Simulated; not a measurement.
A relaxed cell of ScCu₂ is given with its symmetry left out. The cell was found from a structure generator's guess, not taken from experiment.

Computed with DFT PBE, scalar-relativistic, plane waves, PAW. Cutoff 420 eV, Γ-centred mesh, Gaussian smearing, no spin polarisation.

```
Sc Cu
1.0
     4.40029    0.00000    0.00000
     0.00000    4.40029    0.00000
     0.00000    0.00000    9.46819
Sc Cu
2 4
Direct
  0.00000 0.50000 0.00000
  0.50000 0.00000 0.50000
  0.00000 0.00000 0.36970
  0.00000 0.00000 0.86970
  0.00000 0.00000 0.63030
  0.00000 0.00000 0.13030
```

Energies over the elements count from the elements' standard structures at the same level, with no fitted energy shifts.

(1) What space group does it have?

(2) What is its formation energy per atom?

(3) Is it a metal?

## Answers

(1) P4_2/mmc (No. 131). Conventional cell: a = 4.400 Å, c = 9.468 Å. Sc is surrounded by 4 Cu at 2.52 Å; around Cu lie 1 Cu at 2.27 Å, 1 Cu at 2.47 Å and 2 Sc at 2.52 Å.

(2) +1.09 eV/atom. The separate elements lie lower, so it is unstable against them.

(3) Yes, bands cross the Fermi level on the 8×8×4 mesh.

The last run used an 8×8×4 mesh (in the run's order of axes) for its 6-atom cell and Gaussian smearing of 0.10 eV. The cell is a metal run without spin; a magnetic state may lie lower. A structure relaxed within its symmetry needn't be a true minimum. Another cell of ScCu2 relaxed alike, in I4/mmm (a Materials Project cell), lies 1.36 eV/atom lower, so this cell isn't the stable form at this level.

Wall times, where recorded: PBE single point (2 runs, 6 atoms), 7.2 to 15 s each; PBE cell relaxation (3 runs, 3 to 6 atoms), 84 s to 3.1 min each. They ran on one thread of Intel Xeon Platinum 8488C (Sapphire Rapids). Launch command: `dft run input.yaml --threads 1 --pin off --max-ram 2560MiB --backend cpu --events-out ev --progress --plain --runs-dir out`. The times give a sense of scale, and aren't a controlled comparison. The hosts were shared, and the program was a development build.
